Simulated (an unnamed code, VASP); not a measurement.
**HfS: VASP beside the unnamed code**

```
Hf S
1.0
     3.38520    0.00000    0.00000
    -1.69260    2.93167    0.00000
     0.00000    0.00000    3.42924
Hf S
1 1
Direct
  0.05549 0.02420 0.00612
  0.72215 0.35750 0.50599
```

Alike in both runs: functional PBEsol; k mesh 8 × 8 × 7; occupations fermi-dirac, width 0.05 eV; no spin polarisation.

The unnamed code relaxed the structure, and its values are those at the end. VASP's run is a single point on that final structure, the one shown.

```csv
,VASP,unnamed code
version,VASP 6.6.1,unnamed code
potentials or method,"VASP PAW PBE potentials, release 64 (Hf_pv, S)","PAW with the unnamed code's default frozen-core files, scalar-relativistic"
plane-wave cutoff (eV),520,420
valence electrons in the cell,16,32
```

The unnamed code gave:

```
pressure (GPa) : -3.5
```

**Question.** Estimate VASP's values.

**Answer.** Pressure (GPa): -4.0.

The two sets of potentials don't hold the same shells in valence. The unnamed code warned: «gradients_without_spin_orbit».

Caveats: the PAW data sets were made with another functional, which shifts forces and pressure a little (VASP). Spin-orbit coupling is left out, which matters for the levels of Hf.

How long it took:

- unnamed code: 45 s of wall time on 1 thread of an AMD EPYC 7R43 (Zen 3), started by `dft run input.yaml --threads 1 --pin off --max-ram 2048MiB --backend cpu --events-out ev --progress --plain --runs-dir out`.

Each run was timed once on a shared host, so it is rough. The unnamed code's time covers its whole relaxation, of 4 steps. The unnamed code was a development build. These times show the scale of the cost.
